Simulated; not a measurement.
**Cs2O: strain and displacement**

```xyz
3
Lattice="2.1280 1.2286 6.3300 -2.1280 1.2286 6.3300 0.0000 -2.4572 6.3300" Properties=species:S:1:pos:R:3 pbc="T T T"
Cs    0.0000    0.0000    4.8614
Cs    0.0000    0.0000   14.1286
O     0.0000    0.0000    0.0000
```

Atoms are numbered in the order listed.

The conventional cell has a = 4.256 Å, b = 4.256 Å, c = 18.990 Å, α = 90.00°, β = 90.00°, γ = 120.00°. Around Cs (atom 1) lie 3 O at 2.86 Å. O (atom 3) is surrounded by 6 Cs at 2.86 Å.

The cell is COD entry 9009127, as deposited and not checked against the literature; nothing was relaxed.

Spin–orbit coupling is left out, though it moves levels of the heavy atoms by tenths of an eV or more.

All numbers below come from DFT, LDA, all-electron PAW with datasets made for the crystal, scalar-relativistic.

Settings: a Γ-centred 8×8×8 k mesh, Fermi–Dirac smearing of 0.03 eV, cutoff 220 eV (chosen by the program for this cell), no spin polarisation.

The unchanged cell is at -2.15 GPa.

x, y and z are the Cartesian axes of the cell as listed; fractional coordinates follow a strain, and an engineering shear is twice the off-diagonal strain component.

With equal xy, yz and zx engineering shear strains of -2 %: energy change under 1 meV/atom; stress change (xx, yy, zz, yz, xz, xy) -0.02, 0.09, 0.03, 0.18, 0.12, 0.07 GPa, compression positive; change of the force on Cs2 (0.016, 0.024, 0.006) eV/Å; gap on the k mesh 0.94 → 0.92 eV.

With equal xy, yz and zx engineering shear strains of -1 %: energy change under 1 meV/atom; stress change (xx, yy, zz, yz, xz, xy) -0.02, 0.04, 0.01, 0.09, 0.06, 0.03 GPa, compression positive; change of the force on Cs2 (0.007, 0.012, 0.001) eV/Å; gap on the k mesh 0.94 → 0.93 eV.

With equal xy, yz and zx engineering shear strains of +1 %: energy change under 1 meV/atom; stress change (xx, yy, zz, yz, xz, xy) 0.04, -0.02, 0.01, -0.09, -0.06, -0.03 GPa, compression positive; change of the force on Cs2 (-0.007, -0.011, 0.001) eV/Å; gap on the k mesh 0.94 → 0.94 eV.

Task: With this change (equal xy, yz and zx engineering shear strains of +2 %), what becomes of the energy and stress and forces and gap?

Result: Energy change under 1 meV/atom; stress change (xx, yy, zz, yz, xz, xy) 0.09, -0.03, 0.03, -0.17, -0.12, -0.06 GPa, compression positive; change of the force on Cs2 (-0.014, -0.022, 0.006) eV/Å; gap on the k mesh 0.94 → 0.93 eV.

Time and hardware: 5 timed runs behind this (inputs of 3 atoms) needed 28 to 75 s of wall time each (median 74 s), on one thread of Arm Neoverse V1. Launch command: `dft run input.yaml --threads 1 --pin off --max-ram 4096MiB --backend cpu --events-out ev --progress --plain --runs-dir out`. The hosts were shared with other jobs. The program was a development build.
